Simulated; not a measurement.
**Telling polymorphs of ZnB2H8 apart by 67Zn**

Method: Kohn–Sham DFT, PBE, plane waves and PAW, scalar-relativistic, 420 eV cutoff. Q(67Zn) = 122.0 mb, I = 5/2. The cells come from the Materials Project (computed, not necessarily observed phases), with the atoms as given. Calculated pressures reach 2 GPa in size and forces 0.2 eV/Å in them. Spin–orbit coupling is left out.

(1) A calculated 67Zn parameter set reads: |C_Q| = 4.51 MHz, η = 0.74. Which structure does it belong to?
A. Pmc2_1, 22 atoms in the cell run; Zn site: 8 H at 1.83–2.22 Å
B. I4_122, 22 atoms in the cell run; Zn site: 8 H at 1.84–2.14 Å

Answers

(1) B. ZnB2H8 in I4_122 gives |C_Q| = 4.51 MHz, η = 0.74; there Zn has 8 H at 1.84–2.14 Å. ZnB2H8 in Pmc2_1 gives |C_Q| = 1.54 MHz, η = 0.52; there Zn has 8 H at 1.83–2.22 Å.

Of two timed runs behind this (inputs of 22 atoms), the shorter took 28 s of wall time and the longer 54 s, on one thread of Arm Neoverse V1 or Intel Xeon Platinum 8375C (Ice Lake). The hosts were shared, and the program was a development build.
